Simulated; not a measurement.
Clean, relaxed (100) surface of ZrRu, space group Pm-3m (No. 221) (top face towards +c; atoms held fixed, by place in the list: 1, 2, 3):

```
CELL_PARAMETERS angstrom
3.27014 0.00000 0.00000
0.00000 3.27014 0.00000
0.00000 0.00000 25.17536
ATOMIC_POSITIONS crystal
Zr 0.50000 0.50000 0.33763
Ru 0.00000 0.00000 0.40258
Zr 0.50000 0.50000 0.46753
Ru 0.00000 0.00000 0.52924
Zr 0.50000 0.50000 0.59830
Ru 0.00000 0.00000 0.65010
```

Theory: DFT PBE, scalar-relativistic, plane waves, PAW. Cutoff 420 eV; k points 9×9×1 on the computed 6-atom cell (Γ-centred); Gaussian smearing, width 0.10 eV; no spin polarisation. The cell repeats along c with a dipole correction in the vacuum.

E_ads counts from the clean slab and the free adsorbate (spin-polarised where it has unpaired electrons); negative means bound. With the adsorbate the cell is lengthened along c to keep the vacuum.

Q: H (atom) is put on the top face (one adsorbate per 10.7 Å²) at each of these sites and relaxed. Order them from strongest to weakest binding.
A. top (Ru) at (0.00, 0.00)
B. bridge (Ru-Ru) at (0.00, 0.50)
C. hollow (over Zr) at (0.50, 0.50)

A: B (-2.76 eV), C (-2.30 eV), A (-2.03 eV).

Each end is the local minimum or symmetric point that its start leads to.

The adsorbed runs have no spin polarisation, so weakly bound open-shell ends lie too high.

Wall time of the runs, where recorded: PBE cell relaxation (2 atoms), 13 s on one thread of Intel Xeon 6975P-C (Granite Rapids); PBE single point, 23 s on one thread (processor not recorded); PBE relaxation (4 runs, 6 to 7 atoms), 1.7 to 3 min each on one thread (processor not recorded). This isn't a like-for-like benchmark. Some hosts were shared, so the times are rough. The program was a development build.
